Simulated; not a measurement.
Crystal: WO3.

```xyz
12
Lattice="7.2980 0.0000 0.0000 -3.6490 6.3203 0.0000 0.0000 0.0000 3.8990" Properties=species:S:1:pos:R:3 pbc="T T T"
W    -1.8245    3.1601    0.0000
W     1.8245    3.1601    0.0000
W     3.6490    0.0000    0.0000
O     2.3208    1.3399    0.0000
O    -1.3282    4.9804    0.0000
O     3.6490    3.6405    0.0000
O     1.3282    4.9804    0.0000
O     4.9772    1.3399    0.0000
O     0.0000    2.6798    0.0000
O    -1.8245    3.1601    1.9495
O     1.8245    3.1601    1.9495
O     3.6490    0.0000    1.9495
```

```yaml
Program: an electronic-structure code
Task: relaxation of cell and atoms
Functional: BLYP
Potentials_or_basis: built-in PAW
Cutoff: "420 eV (not typed: the program's choice for these potentials)"
k_mesh: 4 × 4 × 7
Occupations: fermi-dirac, width 0.05 eV
Spin: no spin polarisation
```

At the start: volume 14.99 Å³/atom.

Question: Where does the relaxation end?

Answer: It ends after 8 steps and the volume is 15.62 Å³/atom (+4.3 %); space group P6/mmm (No. 191, to 0.05 Å).

The path:
```csv
step,energy change (eV),largest force (eV/Å),volume (Å³)
1,0.0000,0.2510,179.84
2,-0.3611,0.1183,188.05
3,-0.3724,0.0066,187.15
4,-0.3728,0.0011,187.05
5,-0.4177,0.0014,187.05
6,-0.4167,0.0016,187.43
7,-0.4165,0.0008,187.49
8,-0.4183,0.0009,187.49
```

Final structure:
```xyz
12
Lattice="7.4965 0.0000 0.0000 -3.7483 6.4922 0.0000 0.0000 0.0000 3.8523" Properties=species:S:1:pos:R:3 pbc="T T T"
W    -1.8741    3.2461    0.0000
W     1.8741    3.2461    0.0000
W     3.7483    0.0000    0.0000
O     2.4136    1.3935    0.0000
O    -1.3346    5.0987    0.0000
O     3.7483    3.7052    0.0000
O     1.3346    5.0987    0.0000
O     5.0829    1.3935    0.0000
O     0.0000    2.7870    0.0000
O    -1.8741    3.2461    1.9262
O     1.8741    3.2461    1.9262
O     3.7483    0.0000    1.9262
```

Caveat: the plane-wave basis is chosen anew once the cell has moved, so the energies of steps on either side of that aren't comparable; the pressure holds a Pulay correction of +0.7 GPa for the finite cutoff; the PAW data sets come from PBE, with cores solved anew for the run's functional, which leaves a small shift of forces and pressure.

Timing: a run of the BLYP cell relaxation behind this (12 atoms in its input) needed 34 s of wall time on 4 threads of Arm Neoverse V1, with a peak memory of 0.65 GiB. Command: `dft run input.yaml --threads 4 --pin off --max-ram 11264MiB --backend cpu --events-out ev --progress --plain --runs-dir out`. The host was shared, so the time is rough. The program was a development build.
